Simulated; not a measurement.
## Sb2Ru under changes of volume

One of the cells (21.046 Å³/atom); the others are scaled copies at fixed shape and fractional positions:

```
CELL_PARAMETERS angstrom
5.95140 0.00000 0.00000
0.00000 6.67430 0.00000
0.00000 0.00000 3.17900
ATOMIC_POSITIONS crystal
Sb 0.31880 0.85900 0.50000
Sb 0.68120 0.14100 0.50000
Sb 0.81880 0.64100 0.00000
Sb 0.18120 0.35900 0.00000
Ru 0.50000 0.50000 0.50000
Ru 0.00000 0.00000 0.00000
```

| Quantity | Value |
| --- | --- |
| Program | unnamed code |
| Functional | PBE |
| Potentials or basis | built-in PAW |
| Cutoff | 420 eV (not typed: the program's choice for these potentials) |
| k mesh | 5 × 4 × 8 |
| Occupations | fermi-dirac, width 0.05 eV |
| Spin | no spin polarisation |

| volume (Å³/atom) | energy over the lowest point (meV/atom) | pressure (GPa) | gap on the mesh (eV) | largest force (eV/Å) |
| --- | --- | --- | --- | --- |
| 19.783 | ? | ? | ? | ? |
| 20.204 | 53.17 | 11.3 | 0.12 | 0.221 |
| 20.625 | 28.10 | 7.9 | 0.13 | 0.175 |
| 21.046 | 11.47 | 4.8 | 0.15 | 0.143 |
| 21.467 | 2.37 | 2.1 | 0.16 | 0.130 |
| 21.888 | 0.00 | -0.3 | 0.17 | 0.137 |
| 22.308 | 3.63 | -2.4 | 0.18 | 0.157 |

Task: What does the run at 19.783 Å³/atom give?

Result: Energy over the lowest point 87.68 meV/atom; pressure 15.1 GPa; gap on the mesh 0.10 eV; largest force 0.279 eV/Å.

Worked out: A Birch-Murnaghan fit of order 3 (a polynomial in V^(-2/3)) to the other rows has its minimum at 21.84 Å³/atom with B0 = V·E''(V) = 120 GPa and B' = 4.8 at fixed shape and positions, which overstates the stiffness. It gives 87.69 meV/atom at 19.783 Å³/atom, against the run's 87.68, and -dE/dV = 15.1 GPa, against 15.1. A straight line through the other rows of the gap, of slope 0.621 eV per unit of ln V, extrapolates to 0.11 eV, against the run's 0.10.

Energies are extrapolated to zero smearing.

Caveats: odd divisions of the mesh miss points on the zone boundary, where band edges often lie, so the gap on the mesh can be too wide; spin-orbit coupling is left out, which moves the levels of the heavy elements.

A mesh can miss the band edges.

Cost: 7 timed runs behind this (PBE single point; inputs of 6 atoms) needed 3.8 to 5.8 s of wall time each (median 4.2 s), on 2 threads of Intel Xeon Platinum 8581C (Emerald Rapids). Launch command: `dft run input.yaml --threads 2 --pin off --max-ram 5120MiB --backend cpu --events-out ev --progress --plain --runs-dir out`. The hosts were shared, and the program was a development build.
